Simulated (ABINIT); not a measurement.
Crystal: NbRh.

```
Rh Nb
1.0
     4.51000    0.00000    0.00000
     0.00000    2.81300    0.00000
     0.00000    0.00000    4.80800
Rh Nb
2 2
Direct
  0.75000 0.50000 0.32800
  0.25000 0.50000 0.67200
  0.75000 0.00000 0.81800
  0.25000 0.00000 0.18200
```

```yaml
Program: ABINIT 10.8.3 (patched build)
Task: relaxation of cell and atoms
Functional: LDA
Potentials_or_basis: JTH PAW LDA v2.0
Cutoff: 435 eV
k_mesh: 6 × 9 × 6
Occupations: fermi-dirac, width 0.05 eV
Spin: no spin polarisation
```

At the start: pressure -3.4 GPa; volume 15.25 Å³/atom.

How do energy, volume and symmetry change on relaxing?

Over 11 steps the energy falls by 21.7 meV/atom and the volume is 15.08 Å³/atom (-1.1 %); space group Pmma (No. 51, to 0.05 Å).

Step by step:
| step | energy change (eV) | largest force (eV/Å) | pressure (GPa) | volume (Å³) |
| --- | --- | --- | --- | --- |
| 1 | 0.0000 | 0.6422 | -3.42 | 61.00 |
| 2 | -0.0307 | 0.5542 | -0.82 | 60.36 |
| 3 | -0.0599 | 0.3128 | 2.18 | 59.71 |
| 4 | -0.0683 | 0.2237 | 1.67 | 59.86 |
| 5 | -0.0775 | 0.1485 | -0.21 | 60.35 |
| 6 | -0.0802 | 0.1279 | -0.59 | 60.45 |
| 7 | -0.0855 | 0.0586 | -0.67 | 60.49 |
| 8 | -0.0864 | 0.0207 | -0.22 | 60.40 |
| 9 | -0.0867 | 0.0125 | 0.03 | 60.34 |
| 10 | -0.0869 | 0.0051 | 0.18 | 60.31 |
| 11 | -0.0870 | 0.0013 | 0.11 | 60.32 |

Final structure:
```
Rh Nb
1.0
     4.49115    0.00000    0.00000
     0.00000    2.77583    0.00000
     0.00000    0.00000    4.83874
Rh Nb
2 2
Cartesian
  3.3684 1.3879 1.5215
  1.1228 1.3879 3.3173
  3.3684 0.0000 3.9001
  1.1228 0.0000 0.9386
```

Time and hardware: the LDA cell relaxation behind this (4 atoms in its input) took 6 min of wall time on 4 MPI ranks of Intel Xeon 6975P-C (Granite Rapids). The command was `mpirun --bind-to none -np 4 abinit run.abi > log 2>&1`. The host was shared with other jobs.
